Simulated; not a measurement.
A calculation with the program of LaS (native input, structure typed inline):

File input.yaml:

```yaml
crystal:
  lattice:
    - [4.19323857, 0.0, 0.0]
    - [2.0665290517, 3.5649829366, 0.0]
    - [2.0632529958, 1.119178989, 3.3549891517]
  atoms:
    - { symbol: La, position: [0.0, 0.0, 0.0] }
    - { symbol: S, position: [0.5, 0.5, 0.5] }
hamiltonian:
  xc: pbe
  pseudopotentials: { kind: paw_fr }
  dispersion: d3bj
magnetization:
  noncollinear: true
  spin_orbit: true
kpoints:
  mp_grid: { grid: [6, 6, 6] }
  band_path:
    path:
      - [[-0.5, 0.0, 0.0], [0.0, 0.0, 0.0], [0.0, -0.5, 0.0]]
      - [[-0.5, -0.5, 0.0], [0.0, 0.0, 0.0], [0.5, 0.5, 0.5]]
      - [[0.0, 0.5, 0.5], [0.0, 0.0, 0.0], [0.5, 0.0, 0.5]]
      - [[0.0, 0.0, 0.5], [0.0, 0.0, 0.0]]
    npoints: 14
scf:
  occupations: { method: methfessel_paxton, width: 0.1 }
  n_extra_bands: 6
output:
  forces: true
  stress: true
  eigenvalues: true
  fatbands: false
```

Potentials or basis: built-in PAW.

Run with:

```bash
$ dft run input.yaml --threads 2 --pin off --max-ram 5120MiB --backend cpu --events-out ev --progress --plain --runs-dir out
```

The cell isn't the ideal one: cell strained at random at fixed volume.

Write the same calculation in another form: ASE script, structure from a P1 CIF.

As run:

The input run.py:

```python
import json

import ase.io
import numpy as np

import dft as az

atoms = ase.io.read("LaS.cif")
atoms.info.pop("occupancy", None)

calculation = (
    az.Crystal.from_ase(atoms)
    .calculation()
    .kpoints(6, 6, 6)
    .functional("pbe", dispersion="d3bj")
    .pseudopotentials(kind="paw_fr")
    .spin("noncollinear", soc=True)
    .scf(extra_bands=6)
    .occupations(method="methfessel_paxton", width=0.1)
    .band_structure(path=(((-0.5, 0.0, 0.0), (0.0, 0.0, 0.0), (0.0, -0.5, 0.0)), ((-0.5, -0.5, 0.0), (0.0, 0.0,
        0.0), (0.5, 0.5, 0.5)), ((0.0, 0.5, 0.5), (0.0, 0.0, 0.0), (0.5, 0.0, 0.5)), ((0.0, 0.0, 0.5), (0.0, 0.0,
        0.0))), intervals=14)
    .forces()
    .stress()
    .band_table(publish=True)
)
outcome = calculation.run(threads=2, events_out="events.jsonl")

report = outcome.report
for line in open("events.jsonl"):
    event = json.loads(line)
    if event["event"] == "scf_iter":
        d = event["data"]
        print(f"SCF {d['iter']:3d}  HF = {d['harris_foulkes_ev']:.6f} eV  dr2 = {d['dr2_ev']:.2e} eV")
    elif event["event"] in ("relax_step", "md_step"):
        d = event["data"]
        print(f"{event['event']} {d['step']:3d}  E = {d['lagrangian_ev']:.6f} eV")
np.set_printoptions(precision=5, suppress=True, linewidth=110)
print("converged:", report["converged"], "after", report["n_iterations"], "iterations")
print(f"free energy {report['free_energy_ev']:.6f} eV, Fermi level {report['fermi_energy_ev']:.4f} eV")
for key in ("band_edges_ev", "magnetization_mub", "site_moments_mub", "site_moments_nc_mub", "forces_ev_ang",
                "stress_gpa"):
    if report.get(key) is not None:
        print(key, np.array(report[key]), sep="\n")
```

LaS.cif

```cif
data_LaS
_cell_length_a 4.19323857
_cell_length_b 4.12063656
_cell_length_c 4.09457284
_cell_angle_alpha 60.71306410
_cell_angle_beta 59.74167748
_cell_angle_gamma 59.90023187
_space_group_name_H-M_alt 'P1'
_space_group_name_Hall 'P 1'
_space_group_IT_number 1
loop_
_space_group_symop_operation_xyz
'x,y,z'
loop_
_atom_site_label
_atom_site_type_symbol
_atom_site_symmetry_multiplicity
_atom_site_Wyckoff_symbol
_atom_site_fract_x
_atom_site_fract_y
_atom_site_fract_z
_atom_site_occupancy
La1 La 1 a 0.0000000000 0.0000000000 0.0000000000 1
S1 S 1 a 0.5000000000 0.5000000000 0.5000000000 1
```

Potentials or basis: built-in PAW.

The run is started by

```console
$ python run.py
```

Both were run:

|  | native input, structure typed inline | ASE script, structure from a P1 CIF |
| --- | --- | --- |
| Pressure | -1.5 GPa | -1.5 GPa |
| Band gap on the k mesh | none (metal or under the smearing width) | none (metal or under the smearing width) |

Keys that steer only the numerical path or the files written may differ.

Caveat: pairwise dispersion overbinds metals, which lowers pressure and volume.

Of two timed runs behind this (PBE+D3(BJ) band structure with spin-orbit coupling; inputs of 2 atoms), the shorter needed 29 s of wall time and the longer 32 s, on 2 threads of Arm Neoverse V1. The hosts were shared, and the program was a development build.
